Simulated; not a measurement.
Crystal: NbRh.

```
Rh Nb
1.0
     2.84200    0.00000    0.00000
     0.00000    2.84200    0.00000
     0.00000    0.00000    3.80900
Rh Nb
1 1
Direct
  0.50000 0.50000 0.50000
  0.00000 0.00000 0.00000
```

Program: an electronic-structure code. Alike in all runs: task density of states; potentials or basis all-electron LAPW, scalar-relativistic; no spin polarisation; cell as given; k mesh 9 × 9 × 7; cutoff (eV) 247; smearing fermi-dirac 0.05 eV; basis error allowed 0.001 eV/atom.

Question: Order these runs on this cell by their pressure, lowest first.
A. level r2SCAN+U; U Nb d U = 4 eV, Rh d U = 4 eV
B. level r2SCAN+U; U Nb d U = 3 eV, Rh d U = 3 eV
C. level r2SCAN+U; U Nb d U = 5 eV, Rh d U = 5 eV
D. level r2SCAN
E. level r2SCAN+U; U Nb d U = 8 eV, Rh d U = 8 eV

Answer: D (3.7 GPa), B (5.9 GPa), A (7.6 GPa), C (10.2 GPa), E (27.7 GPa).

Caveats: the density of states is complete only up to the lowest level of the last band computed; U is the effective U less J, on atomic orbitals that reach past the spheres (some runs); U without spin polarisation on a metal has little footing (some runs); the U is typed as a test and isn't derived for this compound (some runs).

Runs at the PBE level aren't shown here.

Run times: 5 timed runs behind this (inputs of 2 atoms) took 45 to 78 s of wall time each (median 61 s), on one thread of Arm Neoverse N1. Launch command: `dft run input.yaml --threads 1 --pin off --max-ram 3072MiB --backend cpu --events-out ev --progress --plain --runs-dir out`. The hosts were shared with other jobs. The program was a development build.
